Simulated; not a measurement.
**LaSe (Fm-3m): from strained cells to moduli**

```
La Se
1.0
     0.00000    3.01008    3.01008
     3.01008    0.00000    3.01008
     3.01008    3.01008    0.00000
La Se
1 1
Direct
  0.00000 0.00000 0.00000
  0.50000 0.50000 0.50000
```

Conventional cell: a = 6.020 Å, b = 6.020 Å, c = 6.020 Å, α = 90.00°, β = 90.00°, γ = 90.00°. La (atom 1) has 6 Se at 3.01 Å as nearest neighbours. Se (atom 2) is surrounded by 6 La at 3.01 Å.

Level of theory, where no other is named: PBEsol, all-electron LAPW, scalar-relativistic. k mesh 12×12×12, Fermi-Dirac smearing of 0.080 eV, basis error target 0.5 meV/atom. The cell was relaxed by PAW under this functional.

The cell is cubic and carries a residual pressure of 0.03 GPa at this level. Each strain component that symmetry leaves independent is applied at ±0.003, the ions relax wherever a strain frees them, and the stress (tension positive, GPa) is read. Shears are engineering strains, γ = 2ε.

| strain | size | σxx | σyy | σzz | σyz | σxz | σxy |
| --- | --- | --- | --- | --- | --- | --- | --- |
| xx | -0.003 | -0.6191 | -0.0836 | -0.0836 | 0.0000 | 0.0000 | 0.0000 |
| xx | +0.003 | 0.5423 | 0.0294 | 0.0294 | 0.0000 | 0.0000 | 0.0000 |
| yz | -0.003 | -0.0267 | -0.0272 | -0.0272 | -0.0522 | 0.0000 | 0.0000 |
| yz | +0.003 | -0.0267 | -0.0272 | -0.0272 | 0.0522 | 0.0000 | 0.0000 |

A central difference gives one constant, for example C11 ≈ (0.5423 − (-0.6191))/(0.006) = 193.6 GPa; the program then imposes the crystal's symmetry on the whole matrix.

(1) What are the independent elastic constants?

(2) Do they meet the Born conditions?

(3) What moduli does a random aggregate of grains have?

(4) With the density of 6.633 g/cm³, how fast does sound travel, and what Debye temperature follows?

(5) How far do the constants move if PAW replaces LAPW in the same cell?

## Answers

(1) C11 = 193.6, C12 = 18.8, C44 = 17.4 GPa.

(2) C11 − C12 = 174.7, C11 + 2C12 = 231.2 and C44 = 17.4 GPa must all be positive, so the crystal is elastically stable; that says nothing yet of its phonons.

(3) B = (C11 + 2C12)/3 = 77.1 GPa. G_V = (C11 − C12 + 3C44)/5 = 45.4 and G_R = 5(C11 − C12)C44/(4C44 + 3(C11 − C12)) = 25.6, so G_H = 35.5 GPa. Then E = 9BG/(3B + G) = 92.3 GPa, ν = (3B − 2G)/(6B + 2G) = 0.300 and B/G = 2.17, on the ductile side of Pugh's 1.75 (a rule of thumb).

(4) 

```
direction  slow (m/s)  middle (m/s)  fast (m/s)
    [100]        1619          1619        5402
    [110]        1619          3629        4317
    [111]        3107          3107        3888
```

The mean of v⁻³ over directions and branches gives v_m = 2398 m/s and θ_D = (ħ/k_B) v_m (6π²n)^(1/3) = 237 K, n being atoms per volume. Young's modulus spans 49 to 190 GPa over directions, and the universal anisotropy index is 3.87.

(5) 

```
constant  LAPW (GPa)  PAW (GPa)  difference
     C11       193.6      193.4        -0.2
     C12        18.8       18.8         0.0
     C44        17.4       17.4         0.0
```

Limits of these numbers: responses of metals move with mesh and smearing; the frozen-core PAW files of the compared runs were fitted under PBE, their cores solved anew for this functional.

Of two timed runs behind this (PBEsol elastic-constant; inputs of 2 atoms), the shorter needed 58 s of wall time and the longer 4.7 min, on one thread of Arm Neoverse V1. Launch command: `dft run input.yaml --threads 1 --pin off --max-ram 2560MiB --backend cpu --events-out ev --progress --plain --runs-dir out`. The hosts were shared, so the times are rough. The program was a development build.
